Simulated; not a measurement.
InBi:

```xyz
4
Lattice="4.9589 0.0000 0.0000 0.0000 4.9589 0.0000 0.0000 0.0000 4.8396" Properties=species:S:1:pos:R:3 pbc="T T T"
Bi    2.4794    0.0000    2.9434
Bi    0.0000    2.4794    1.8962
In    2.4794    2.4794    0.0000
In    0.0000    0.0000    0.0000
```

Base run:

```yaml
Program: an electronic-structure code
Functional: PBEsol
Potentials_or_basis: all-electron LAPW, scalar-relativistic
Cutoff: 186 eV (chosen from the basis error)
Basis_error_allowed: 0.002 eV/atom
k_mesh: 6 × 6 × 6
Occupations: fermi-dirac, width 0.05 eV
Spin: no spin polarisation
```

Its results: pressure -0.8 GPa; largest force 0.024 eV/Å.

Q: The run is repeated on the same cell with these changes: functional from PBEsol to LDA. What comes out?

A: Pressure -2.3 GPa; largest force 0.106 eV/Å.

LDA binds more tightly than PBEsol, so the same cell stands under less pressure.

Wall-clock times with 4 atoms in the input: LDA band structure, 41 s; PBEsol band structure, 42 s. They ran on 2 threads of Arm Neoverse V1. This isn't a like-for-like benchmark. The hosts were shared with other jobs. The program was a development build.
